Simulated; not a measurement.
## Cu3Sn: a faulty run and its cure

The input below was meant for crystalline Cu3Sn, with PBE, plane waves and PAW.

```yaml
crystal:
  lattice:
    - [4.32, 0.0, 0.0]
    - [0.0, 5.49, 0.0]
    - [0.0, 0.0, 4.74]
  atoms:
    - { symbol: Cu, position: [0.5, 0.0, 0.333] }
    - { symbol: Cu, position: [0.0, 0.5, 0.667] }
    - { symbol: Cu, position: [0.0, 0.25, 0.167] }
    - { symbol: Cu, position: [0.0, 0.75, 0.167] }
    - { symbol: Cu, position: [0.5, 0.75, 0.833] }
    - { symbol: Cu, position: [0.5, 0.25, 0.833] }
    - { symbol: Sn, position: [0.0, 0.0, 0.667] }
    - { symbol: Sn, position: [0.5, 0.5, 0.333] }
basis:
  ecutwfc: 420
kpoints:
  mp_grid: { grid: [8, 8, 8] }
hamiltonian:
  xc: pbe
scf:
  occupations: { method: fixed }
output:
  forces: true
  stress: true
  eigenvalues: true
```

Command:

```bash
dft run input.yaml --threads 2 --pin off --max-ram 5120MiB --backend cpu --events-out ev --progress --plain --runs-dir out
```

The program printed (HF is the Harris–Foulkes energy, dr2 the density residual in eV):

```text
Pseudopotential: Cu, paw, valence charge 19, recommended cutoff 420 eV (normal)
Pseudopotential: Sn, paw, valence charge 14, recommended cutoff 420 eV (normal)
Crystal: 8 atoms, lattice volume = 112.418 Å³
Basis set: ecut = 420 eV, 2199 PW (Γ), exchange–correlation on 60×80×64 points (8 copies of the dense FFT grid, shifted against one another)
Bands: 86, of which v1, the nominal top of the filled ones, is band 71 counted from 1 (70 counted from 0)
Symmetry: 8 space group operations
Space group: Pmmn (ITA 59), of the structure as read, at distance tolerance 4.8e-5 Å
k-points: 125 of 512
Initial density: superposition of atomic densities, corrected by the library's trained network
SCF iter   1: HF=-51798.057961 eV  Δρ=4.29e-3  dr2=2.16e-2
SCF iter   2: HF=-51798.054310 eV  Δρ=2.54e-3  dr2=5.27e-3
SCF iter   3: HF=-51798.053586 eV  Δρ=2.55e-3  dr2=5.65e-3
SCF iter   4: HF=-51798.052379 eV  Δρ=7.08e-4  dr2=3.84e-4
   ...
SCF iter   7: HF=-51798.052366 eV  Δρ=2.78e-5  dr2=8.42e-7
SCF iter   8: HF=-51798.052366 eV  Δρ=2.37e-5  dr2=3.31e-7
SCF iter   9: F=-51798.052366 eV  HF=-51798.052366 eV  Δρ=3.58e-6  dr2=1.08e-8
WARN: a fill by count may have filled part of one level: at k-index 70 the highest filled band, 16.183156 eV, and the lowest empty band, 16.183156 eV, stand 0.000e0 eV apart, within the solve's uncertainty, 3.162e-4 eV. If they are one level, whatever splits it, however little, can move the result …
SCF 1 converged in 9 iterations: F = -51798.052366 eV  dr2 = 1.08e-8
SCF converged after 9 iterations
Free energy (F): -51798.052366 eV
E sigma→0 (E₀):  -51798.052366 eV
Fermi energy:    18.028061 eV
--- Forces (eV/Å), atoms counted from 1 ---
  atom   1  Cu     0.00000000     0.00000000    -0.46972212
  atom   2  Cu     0.00000000     0.00000000     0.46972212
  atom   3  Cu     0.00000000    -0.05394495    -0.39688156
  atom   4  Cu     0.00000000     0.05394495    -0.39688156
  atom   5  Cu     0.00000000    -0.05394495     0.39688156
  atom   6  Cu     0.00000000     0.05394495     0.39688156
  atom   7  Sn     0.00000000     0.00000000     0.15275652
  atom   8  Sn     0.00000000     0.00000000    -0.15275652
--- Stress (GPa, compression-positive) ---
        9.448100       0.000000       0.000000
        0.000000       3.811303       0.000000
        0.000000       0.000000       6.803586
  P = ⅓ Tr σ = 6.6877 GPa (66.877 kbar)
```

**Question.** The run converged, but its numbers aren't those of the intended crystal and state. Why?

**Answer.** The fault is fixed occupations on a metal. Bands cross the Fermi level, so no fixed count of filled bands holds at every k-point. The cure is a smearing.

Fix:

```diff
 scf:
-  occupations: { method: fixed }
+  occupations: { method: gaussian, width: 0.1 }
```

Result of the mended run: no gap, a pressure of 4.55 GPa. The faulty run's energy lay 145 meV per atom higher. The faulty run also carried warnings: band overlap at count; metallic iterate.

The mended run took 90 s on 2 threads of Intel(R) Xeon(R) Processor @ 2.50GHz (Skylake/Cascade Lake) (shared host), peak memory 1.1 GiB.